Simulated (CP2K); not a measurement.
Here is a CP2K 2026.2 calculation.

cso_scf.inp

```
&GLOBAL
  PROJECT cso_scf
  RUN_TYPE ENERGY_FORCE
  PRINT_LEVEL LOW
&END GLOBAL
&FORCE_EVAL
  METHOD QS
  STRESS_TENSOR ANALYTICAL
  &DFT
    BASIS_SET_FILE_NAME BASIS_MOLOPT_UZH
    POTENTIAL_FILE_NAME POTENTIAL_UZH
    &MGRID
      CUTOFF 600
      REL_CUTOFF 60
      NGRIDS 5
    &END MGRID
    &QS
      METHOD GPW
      EPS_DEFAULT 1.0E-10
    &END QS
    &KPOINTS
      SCHEME MONKHORST-PACK 7 7 7
      GAMMA_CENTERED T
      SYMMETRY T
      SYMMETRY_BACKEND SPGLIB
    &END KPOINTS
    &SCF
      SCF_GUESS ATOMIC
      EPS_SCF 1.0E-6
      MAX_SCF 100
      ADDED_MOS 12
      CHOLESKY OFF
      EPS_EIGVAL 1.0E-7
      &DIAGONALIZATION ON
        ALGORITHM STANDARD
      &END DIAGONALIZATION
      &MIXING ON
        METHOD BROYDEN_MIXING
        ALPHA 0.4
        BETA 1.5
        NBUFFER 8
      &END MIXING
      &SMEAR ON
        METHOD FERMI_DIRAC
        ELECTRONIC_TEMPERATURE [K] 580.226
      &END SMEAR
    &END SCF
    &XC
      &XC_FUNCTIONAL
        &GGA_X_PBE_SOL
        &END GGA_X_PBE_SOL
        &GGA_C_PBE_SOL
        &END GGA_C_PBE_SOL
      &END XC_FUNCTIONAL
    &END XC
    &PRINT
      &KPOINTS ON
      &END KPOINTS
      &MULLIKEN ON
      &END MULLIKEN
      &MO ON
        ENERGIES T
        OCCUPATION_NUMBERS T
        &EACH
          QS_SCF 0
        &END EACH
        ADD_LAST NUMERIC
      &END MO
      &LOWDIN ON
      &END LOWDIN
      &HIRSHFELD ON
        SHAPE_FUNCTION DENSITY
      &END HIRSHFELD
    &END PRINT
  &END DFT
  &SUBSYS
    &CELL
      A 4.3083387848 0.0000000000 0.0000000000
      B -0.7285741614 4.2462881173 0.0000000000
      C -0.7285741614 -0.8642288334 4.1574116106
      PERIODIC XYZ
    &END CELL
    &COORD
      S   1.5425054447 1.8297076008 2.2491763110
      O   2.8269353847 3.3532881056 4.1220445100
      C   2.2744031851 2.6978788369 3.3163797140
    &END COORD
    &KIND S
      BASIS_SET TZVP-MOLOPT-PBE-GTH-q6
      POTENTIAL GTH-PBE-q6
    &END KIND
    &KIND O
      BASIS_SET TZVP-MOLOPT-PBE-GTH-q6
      POTENTIAL GTH-PBE-q6
    &END KIND
    &KIND C
      BASIS_SET TZVP-MOLOPT-PBE-GTH-q4
      POTENTIAL GTH-PBE-q4
    &END KIND
    &PRINT
      &ATOMIC_COORDINATES ON
      &END ATOMIC_COORDINATES
      &CELL ON
      &END CELL
    &END PRINT
  &END SUBSYS
  &PRINT
    &FORCES ON
    &END FORCES
    &STRESS_TENSOR ON
    &END STRESS_TENSOR
  &END PRINT
&END FORCE_EVAL
```

Potentials or basis: POTENTIAL_UZH S GTH-PBE-q6, O GTH-PBE-q6, C GTH-PBE-q4; TZVP-MOLOPT-PBE-GTH basis.

Run with:

```bash
$ OMP_NUM_THREADS=1 cp2k.psmp -i cso_scf.inp -o cso_scf.out
```

Predict the band gap on the k mesh.

4.94 eV, indirect (least direct gap 5.05 eV).

Predict the Mulliken charges.

S -0.14; O -0.30; C +0.44 e.

Predict the pressure.

0.6 GPa.

What does it give for the largest force?

0.597 eV/Å.

Forces in eV/Å, atoms in the order of the input:
```
S   -0.280 -0.333 -0.409
O    0.060  0.071  0.088
C    0.206  0.245  0.301
```

Caveat: the potentials were made for another functional, which shifts forces and pressure; an odd mesh through Γ misses points on the zone boundary, where band edges often lie; the basis of atomic orbitals isn't converged, which shifts pressures, moduli and gaps.

The PBEsol single point behind this (3 atoms in its input) needed 14 s of wall time on one thread of Arm Neoverse V1. The host was shared with other jobs, which can slow a run.
